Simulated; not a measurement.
# Na on a Cd site in CdTe

The calculation used an electronic-structure code, DFT LDA, scalar-relativistic, plane waves, PAW. (420 eV cutoff, 2×2×2 k-mesh, shifted by half a step, Gaussian smearing of 0.01 eV, collinear spin in charge 0 alone)

Host crystal, relaxed:

```cif
data_structure
_symmetry_space_group_name_H-M 'P 1'
_symmetry_Int_Tables_number 1
_cell_length_a 4.5320
_cell_length_b 4.5320
_cell_length_c 4.5320
_cell_angle_alpha 60.000
_cell_angle_beta 60.000
_cell_angle_gamma 60.000
_cell_volume 65.82
loop_
_atom_site_label
_atom_site_type_symbol
_atom_site_fract_x
_atom_site_fract_y
_atom_site_fract_z
_atom_site_occupancy
Cd1 Cd 0.00000 0.00000 0.00000 1
Te1 Te 0.75000 0.75000 0.75000 1
```

Supercell of 32 atoms, rows in host cell vectors: 1 1 1; 1 -3 1; 1 1 -3. Atoms relax at the host's cell from a start displaced at random by 0.06 Å near the defect, so other minima may exist. The cell is small, so energies carry finite-size errors of tenths of an eV. The host's Kohn–Sham gap is 0.61 eV. Charged cells are corrected for image charges with the computed static dielectric tensor (mean 11.9) and aligned with the host's potential at far atoms (alignment terms reach 0.23 eV; the program doubts the alignment in some charges, where it is up to 0.23 eV). No band-filling term is added, and the Fermi level counts from the host's valence band top.

Spin-orbit coupling is left out, which matters for the bands and energies of heavy elements.

Defect: Na on a Cd site set at (0.000, 0.000, 0.000) of the host cell. Before relaxation its nearest neighbours are 4 Te at 2.77 Å.

| charge | over the neutral state (eV) | moment (μB) | largest move (Å) | atoms near the site |
| --- | --- | --- | --- | --- |
| 0 | 0.00 | 1.00 | 0.13 | 4 Te at 2.90 Å |
| -1 | -0.15 | 0.00 | 0.10 | 4 Te at 2.87 Å |

Among the charges computed the stable one is -1 at the valence band top and stays so across the gap. In charge 0 the extra carrier would gain by moving to a band edge of the host, so it isn't bound in the gap. In charge 0 the cell has partly filled bands: a level of the defect may be part filled, the carrier may sit in the host's bands, or levels may cross between the k points, so transitions that involve it are doubtful.

Cost: 3 runs of about 84 core-minutes in all, on Intel Xeon Processor @ 2.70GHz (shared hosts).